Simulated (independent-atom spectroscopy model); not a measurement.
## Nb₂CS₂: X-ray fluorescence

Material: Nb₂CS₂, density 5.5 g/cm³ (from a cell in the Crystallography Open Database). Simulated primary fluorescence of a thick homogeneous sample (Sherman equation, xraylib cascade cross sections); no secondary enhancement or detector response. Only a fixed set of main lines is modelled (Kα, Kβ; from Sc Lℓ, Lη, Lα, Lβ1-4,6,15, Lγ1-3; from Gd Mα and Mβ, which are rough), and Siegbahn partners within 80 eV are merged at their weighted mean. Lines under 1 keV or 0.3 % are left out.

Conditions: 12 keV photons, incidence 90°, take-off 30° from the surface.

```csv
energy (keV),assignment,relative intensity,depth (μm)
1.902,Nb Lℓ,2.8,1.1
1.996,Nb Lη,0.89,1.2
2.166,"Nb Lα1,2",100.0,1.5
2.257,Nb Lβ1,38.5,1.6
2.307,"S Kα1,2",99.1,1.7
2.312,Nb Lβ6,0.75,1.7
2.329,"Nb Lβ3,4",20.5,1.7
2.367,"Nb Lβ2,15",3.0,1.8
2.462,Nb Lγ1,0.37,0.62
2.464,"S Kβ1,3",2.3,0.62
2.664,"Nb Lγ2,3",0.79,0.45
```

The depth is the 1/e sampling depth of each line in this geometry.

Question: How do the shares of the listed intensity compare with the atomic fractions?

Answer: Nb: 62.3 % of the intensity, 40.0 % of the atoms; S: 37.7 % of the intensity, 40.0 % of the atoms. Excitation, fluorescence yield and absorption in the matrix differ from line to line. No peak is listed for C (not excited, outside the range or under the cut).
